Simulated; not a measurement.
# NiO2 (R-3m): a series of runs, part 2 of 2

## Step 4: Band structure, LDA, collinear spin, ferromagnetic start

input.yaml

```yaml
crystal:
  lattice:
    - [1.4021288975, 0.8095194964, 6.9742947559]
    - [-1.4021288975, 0.8095194964, 6.9742947559]
    - [0.0, -1.6190389928, 6.9742947559]
  atoms:
    - { symbol: Ni, position: [0.0, 0.0, 0.0], spin: 1.0 }
    - { symbol: O, position: [0.378789, 0.378789, 0.378789] }
    - { symbol: O, position: [0.621211, 0.621211, 0.621211] }
hamiltonian:
  xc: lda
  pseudopotentials: { kind: paw }
magnetization:
  spin_polarized: true
kpoints:
  mp_grid: { grid: [11, 11, 11] }
  band_path:
    path:
      - [[0.0, 0.0, 0.0], [0.5, 0.0, 0.0], [0.5, 0.175648454, -0.175648454]]
      - [[0.824351546, 0.5, 0.175648454], [0.5, 0.5, 0.5], [0.0, 0.0, 0.0], [0.337824227, 0.0, -0.337824227]]
      - [[0.662175773, 0.337824227, 0.0], [0.5, 0.5, 0.0], [0.662175773, 0.662175773, 0.175648454], [0.5, 0.5, 0.5]]
      - [[0.5, 0.0, 0.0], [0.824351546, 0.337824227, 0.337824227]]
    npoints: 14
scf:
  occupations: { method: fermi_dirac, width: 0.05 }
  n_extra_bands: 7
output:
  forces: true
  stress: true
  eigenvalues: true
  fatbands: true
```

On the command line:

```sh
dft run input.yaml --threads 2 --pin off --max-ram 5632MiB --backend cpu --events-out ev --progress --plain --runs-dir out
```

It took 36 s on 2 threads of Intel Xeon at 2.50GHz (Skylake/Cascade Lake), shared host; peak memory 0.51 GiB.

It converged, with:

```
Free energy             : -6880.8929 eV
Pressure                : -7.9 GPa
Largest force           : 0.975 eV/Å
Band gap on the k mesh  : 1.19 eV, indirect (least direct gap 1.46 eV)
Band gap along the path : 1.19 eV, indirect (least direct gap 1.39 eV)
Net moment              : 0.00 μB per cell
Absolute moment         : 0.00 μB per cell
```

Forces in eV/Å, atoms in the order of the input:
```
Ni   0.000  0.000  0.000
O    0.000  0.000 -0.975
O    0.000  0.000  0.975
```

Stress tensor (GPa, compression positive):
```
-8.74  0.00  0.00
 0.00 -8.74  0.00
 0.00  0.00 -6.29
```

Levels at the corners of the path, in eV from the valence-band top:
Spin up:
```csv
point,band 13,band 14,band 15,band 16,band 17,band 18
Γ,-0.96,-0.96,-0.10,2.30,2.30,6.95
L,-1.54,-1.49,-0.88,1.68,2.19,11.95
B1,-1.60,-0.63,-0.56,1.54,1.55,13.94
B,-1.60,-0.63,-0.56,1.54,1.55,13.94
Z,-0.96,-0.96,-0.08,2.30,2.30,7.79
Γ,-0.96,-0.96,-0.10,2.30,2.30,6.95
X,-1.60,-0.61,-0.58,1.54,1.55,14.04
Q,-1.60,-0.61,-0.58,1.54,1.55,14.04
F,-1.54,-1.49,-0.88,1.67,2.19,12.17
P1,-1.53,-1.48,-0.87,1.67,2.19,11.96
Z,-0.96,-0.96,-0.08,2.30,2.30,7.79
L,-1.54,-1.49,-0.88,1.68,2.19,11.95
P,-1.53,-1.48,-0.87,1.67,2.19,11.96
```
Spin down:
```
point  band 12  band 13  band 14  band 15  band 16  band 17  band 18  band 19
    Γ    -1.28    -0.96    -0.96    -0.10     2.30     2.30     6.95    10.18
    L    -1.73    -1.54    -1.49    -0.88     1.68     2.19    11.95    12.52
   B1    -2.72    -1.60    -0.63    -0.56     1.54     1.55    13.94    14.22
    B    -2.72    -1.60    -0.63    -0.56     1.54     1.55    13.94    14.22
    Z    -1.33    -0.96    -0.96    -0.08     2.30     2.30     7.79     8.35
    Γ    -1.28    -0.96    -0.96    -0.10     2.30     2.30     6.95    10.18
    X    -2.73    -1.60    -0.61    -0.58     1.54     1.55    14.04    14.20
    Q    -2.73    -1.60    -0.61    -0.58     1.54     1.55    14.04    14.20
    F    -1.72    -1.54    -1.49    -0.88     1.67     2.19    12.17    12.69
   P1    -1.73    -1.53    -1.48    -0.87     1.67     2.19    11.96    12.78
    Z    -1.33    -0.96    -0.96    -0.08     2.30     2.30     7.79     8.35
    L    -1.73    -1.54    -1.49    -0.88     1.68     2.19    11.95    12.52
    P    -1.73    -1.53    -1.48    -0.87     1.67     2.19    11.96    12.78
```

Caveat: the pressure holds a Pulay correction of +0.8 GPa for the finite cutoff; the PAW data sets come from PBE, with cores solved anew for the run's functional, which leaves a small shift of forces and pressure; the starting moments weren't kept.

## Step 5: Band structure, revPBE, collinear spin, ferromagnetic start

Edit input.yaml of step 4 so:

```diff
@@ -10,3 +10,3 @@
 hamiltonian:
-  xc: lda
+  xc: revpbe
   pseudopotentials: { kind: paw }
```

On the command line:

```sh
dft run input.yaml --threads 2 --pin off --max-ram 5632MiB --backend cpu --events-out ev --progress --plain --runs-dir out
```

Wall time 36 s (2 threads of Intel Xeon at 2.50GHz (Skylake/Cascade Lake), shared host); peak memory 0.52 GiB.

The run converged. Its results:

| Item | Value |
| --- | --- |
| Free energy | -6977.9232 eV |
| Pressure | 3.1 GPa |
| Largest force | 0.208 eV/Å |
| Band gap on the k mesh | 1.34 eV, indirect (least direct gap 1.60 eV) |
| Band gap along the path | 1.34 eV, indirect (least direct gap 1.54 eV) |
| Net moment | 0.00 μB per cell |
| Absolute moment | 0.00 μB per cell |

Forces on the atoms (eV/Å):
```
Ni   0.000  0.000  0.000
O    0.000  0.000  0.208
O    0.000  0.000 -0.208
```

Stress tensor (GPa, compression positive):
```
4.06 0.00 0.00
0.00 4.06 0.00
0.00 0.00 1.33
```

Levels at the corners of the path, in eV from the valence-band top:
Spin up:
```csv
point,band 13,band 14,band 15,band 16,band 17,band 18
Γ,-0.87,-0.87,-0.11,2.43,2.43,6.95
L,-1.55,-1.46,-0.87,1.80,2.32,12.18
B1,-1.61,-0.65,-0.57,1.69,1.70,14.17
B,-1.61,-0.65,-0.57,1.69,1.70,14.17
Z,-0.87,-0.87,-0.10,2.43,2.43,7.67
Γ,-0.87,-0.87,-0.11,2.43,2.43,6.95
X,-1.61,-0.62,-0.59,1.69,1.70,14.30
Q,-1.61,-0.62,-0.59,1.69,1.70,14.30
F,-1.55,-1.46,-0.88,1.79,2.32,12.45
P1,-1.55,-1.45,-0.87,1.79,2.32,12.17
Z,-0.87,-0.87,-0.10,2.43,2.43,7.67
L,-1.55,-1.46,-0.87,1.80,2.32,12.18
P,-1.55,-1.45,-0.87,1.79,2.32,12.17
```
Spin down:
```csv
point,band 12,band 13,band 14,band 15,band 16,band 17,band 18,band 19
Γ,-1.16,-0.87,-0.87,-0.11,2.43,2.43,6.95,10.55
L,-1.64,-1.55,-1.46,-0.87,1.80,2.32,12.18,12.70
B1,-2.58,-1.61,-0.65,-0.57,1.69,1.70,14.17,14.55
B,-2.58,-1.61,-0.65,-0.57,1.69,1.70,14.17,14.55
Z,-1.21,-0.87,-0.87,-0.10,2.43,2.43,7.67,8.63
Γ,-1.16,-0.87,-0.87,-0.11,2.43,2.43,6.95,10.55
X,-2.59,-1.61,-0.62,-0.59,1.69,1.70,14.30,14.50
Q,-2.59,-1.61,-0.62,-0.59,1.69,1.70,14.30,14.50
F,-1.64,-1.55,-1.46,-0.88,1.79,2.32,12.45,12.89
P1,-1.65,-1.55,-1.45,-0.87,1.79,2.32,12.17,13.13
Z,-1.21,-0.87,-0.87,-0.10,2.43,2.43,7.67,8.63
L,-1.64,-1.55,-1.46,-0.87,1.80,2.32,12.18,12.70
P,-1.65,-1.55,-1.45,-0.87,1.79,2.32,12.17,13.13
```

Caveat: the pressure holds a Pulay correction of +0.5 GPa for the finite cutoff; the PAW data sets come from PBE, with cores solved anew for the run's functional, which leaves a small shift of forces and pressure; the starting moments weren't kept.

## Step 6: Summary

```csv
level,gap on the mesh (eV),pressure (GPa),moment (μB),largest force (eV/Å)
PBEsol,1.25,-3.8,0.00,0.50
BLYP,1.39,4.6,0.00,0.28
LDA,1.19,-7.9,0.00,0.98
revPBE,1.34,3.1,0.00,0.21
```

Alike in all rows: task band structure; potentials or basis built-in PAW; spin collinear, ferromagnetic start; cell as given; k mesh 11 × 11 × 11; cutoff (eV) 420; smearing fermi-dirac 0.05 eV.

On the cell as given the gap runs from 1.19 eV (LDA) to 1.38 eV (BLYP). The pressure there spans -7.9 GPa (LDA) to 4.6 GPa (BLYP); a positive pressure means that this level wants a larger cell, a negative one a smaller.

Caveats: the PAW data sets come from PBE, with cores solved anew for the run's functional, which leaves a small shift of forces and pressure; the starting moments weren't kept.

Absolute energies hang on the potentials; compare differences alone.
